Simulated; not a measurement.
# Al3Cu: how settings move the results

An exercise on one series of results from a longer session: the logs are not shown, and one member is left open.

Computed with an electronic-structure code (DFT PBEsol, scalar-relativistic, plane waves, PAW for the base; runs at other levels say so in their headings and inputs, unless a step's input says otherwise).

1 further run of the same task is left out (set aside as unsound or not needed). Runs told in other sessions of the task aren't counted.

### The system as given

Symmetry: P4/mmm, No. 123, tetragonal system. Conventional cell: a = 2.778 Å, b = 2.778 Å, c = 7.513 Å, α = 90.00°, β = 90.00°, γ = 90.00°. Al (site symmetry 4/mmm) is surrounded by 12 Al at 2.78 to 2.85 Å. Al (site symmetry 4mm) is surrounded by 4 Cu at 2.60 Å and 8 Al at 2.78 to 2.85 Å. Cu (site symmetry 4/mmm) is surrounded by 8 Al at 2.60 Å and 4 Cu at 2.78 Å.

Coordinates:

```
CELL_PARAMETERS angstrom
2.77841 0.00000 0.00000
0.00000 2.77841 0.00000
0.00000 0.00000 7.51340
ATOMIC_POSITIONS crystal
Al 0.00000 0.00000 0.50000
Al 0.50000 0.50000 0.22612
Al 0.50000 0.50000 0.77388
Cu 0.00000 0.00000 0.00000
```

The structure comes from the Materials Project (structure only); it is used as listed.

### The base input

Input file input.yaml:

```yaml
crystal:
  lattice:
    - [2.7784054294, 0.0, 0.0]
    - [0.0, 2.7784054294, 0.0]
    - [0.0, 0.0, 7.51340341]
  atoms:
    - { symbol: Al, position: [0.0, 0.0, 0.5] }
    - { symbol: Al, position: [0.5, 0.5, 0.22611551] }
    - { symbol: Al, position: [0.5, 0.5, 0.77388449] }
    - { symbol: Cu, position: [0.0, 0.0, 0.0] }
basis:
  ecutwfc: 420
kpoints:
  mp_grid: { grid: [16, 16, 6] }
hamiltonian:
  xc: pbesol
scf:
  occupations: { method: gaussian, width: 0.1 }
output:
  forces: true
  stress: true
  eigenvalues: true
  populations: true
```

Its results, from an earlier run: -2040.6946 eV/atom at zero smearing, pressure 0.92 GPa, largest force 0.222 eV/Å, no gap on the mesh, in 7 SCF cycles and 12 s.

The first run:

Input file input.yaml:

```yaml
crystal:
  lattice:
    - [2.7784054294, 0.0, 0.0]
    - [0.0, 2.7784054294, 0.0]
    - [0.0, 0.0, 7.51340341]
  atoms:
    - { symbol: Al, position: [0.0, 0.0, 0.5] }
    - { symbol: Al, position: [0.5, 0.5, 0.22611551] }
    - { symbol: Al, position: [0.5, 0.5, 0.77388449] }
    - { symbol: Cu, position: [0.0, 0.0, 0.0] }
basis:
  ecutwfc: 420
kpoints:
  mp_grid: { grid: [16, 16, 6] }
hamiltonian:
  xc: lda
scf:
  occupations: { method: gaussian, width: 0.1 }
output:
  forces: true
  stress: true
  eigenvalues: true
relax:
  adjacent_minimum: "off"
  f_tol: 0.01
  max_steps: 60
  cell: { stress_tol: 0.05 }
```

The run is started by

```
dft run input.yaml --threads 1 --pin off --max-ram 2560MiB --backend cpu --events-out ev --progress --plain --runs-dir out
```

Among the steps run: Relaxing with functional LDA; Relaxation, functional: PBEsol; Relaxing with functional PBE; Relaxing with functional r2SCAN.

One table of the session follows, with a row left open; its other results are not shown here.

```
functional  a (Å)  c (Å)  volume (Å³/atom)
       LDA  2.755  7.530             14.29
    PBEsol  2.780  7.603             14.69
       PBE  2.803  7.676             15.08
    r2SCAN      ?      ?                 ?
```

Q: Estimate the row for r2SCAN from the others.

The run gave: a (Å): 2.774; c (Å): 7.592; volume (Å³/atom): 14.60. In the column «a (Å)» it lies between LDA (2.755) and PBEsol (2.780).

Wall times with 4 atoms in the input, where recorded: PBEsol single point, 16 s; PBEsol cell relaxation, 40 s; PBE cell relaxation, 42 s; LDA cell relaxation, 60 s; r2SCAN cell relaxation, 1.8 min. They ran on one thread of Intel Xeon Platinum 8259CL (Skylake/Cascade Lake) or virtual AMD Turin (Zen 5). This isn't a like-for-like benchmark. The hosts were shared, and the program was a development build.
